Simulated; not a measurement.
**ThS, one cell by several methods**

```
Th S
1.0
     0.00000    2.84100    2.84100
     2.84100    0.00000    2.84100
     2.84100    2.84100    0.00000
Th S
1 1
Direct
  0.00000 0.00000 0.00000
  0.50000 0.50000 0.50000
```

Atoms are numbered in the order listed.

The cell is COD entry 9008744, as deposited and not checked against the literature; nothing was relaxed.

No spin–orbit coupling, which matters for the heavy atoms here.

Methods: DFT, PBE, PAW with the program's default frozen-core files, scalar-relativistic; DFT, PBE, all-electron LAPW, scalar-relativistic.

For PAW: a Γ-centred 7×7×7 k mesh, Fermi–Dirac smearing of 0.03 eV, cutoff 420 eV, no spin polarisation. LAPW targets a basis error of 1 meV/atom. The runs share mesh, smearing and spin set-up. Plane-wave (PAW) pressures include the program's estimate of the Pulay term.

Stress and pressure are positive in compression.

Levels count from the Fermi level.

PAW results:

| quantity | PAW |
| --- | --- |
| pressure (GPa) | 2.05 |
| highest filled level at X (eV) | -3.017 |
| lowest empty level at X (eV) | 1.478 |
| highest filled level at L (eV) | -5.811 |
| lowest empty level at L (eV) | 0.389 |

Task: What does LAPW (all electrons) give for the same quantities?

Result: 
| quantity | LAPW |
| --- | --- |
| pressure (GPa) | 2.11 |
| highest filled level at X (eV) | -3.017 |
| lowest empty level at X (eV) | 1.481 |
| highest filled level at L (eV) | -5.812 |
| lowest empty level at L (eV) | 0.391 |

Cost: of two timed runs behind this (inputs of 2 atoms), the shorter took 6 s of wall time and the longer 8.9 s, on one thread (processor not recorded). The program was a development build.
